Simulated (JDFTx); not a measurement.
Crystal: TlCl.

```xyz
2
Lattice="3.8340 0.0000 0.0000 0.0000 3.8340 0.0000 0.0000 0.0000 3.8340" Properties=species:S:1:pos:R:3 pbc="T T T"
Tl    0.0000    0.0000    0.0000
Cl    1.9170    1.9170    1.9170
```

Base run:

```yaml
Program: JDFTx 1.7.0 (patched build)
Functional: LDA
Potentials_or_basis: PseudoDojo-SR-LDA-0.4.1-standard with smoothed tails
Cutoff: 844 eV
Density_cutoff: 6748 eV
k_mesh: 7 × 7 × 7
Occupations: fermi-dirac, width 0.05 eV
Spin: no spin polarisation
```

Its results: band gap on the k mesh 2.36 eV, direct; pressure -3.2 GPa.

Question: The run is repeated on the same cell with these changes: functional from LDA to PBEsol; potentials or basis from PseudoDojo-SR-LDA-0.4.1-standard with smoothed tails to PseudoDojo-SR-PBEsol-0.4.1-standard with smoothed tails. What comes out?

Answer: Band gap on the k mesh 2.42 eV, direct; pressure -1.4 GPa.

Caveats: the empty levels aren't tightly converged; spin-orbit coupling is left out, which as a rule narrows the gap of such compounds by several tenths of an eV; an odd mesh through Γ misses points on the zone boundary, where band edges often lie.

Wall time of the runs with 2 atoms in the input: PBEsol single point, 49 s; LDA single point, 56 s. They ran on one thread of Arm Neoverse V2. Launch command: `jdftx -c 1 -i TlCl.in -o TlCl.out`. The times give a sense of scale, and aren't a controlled comparison. The hosts were shared with other jobs, which can slow a run.
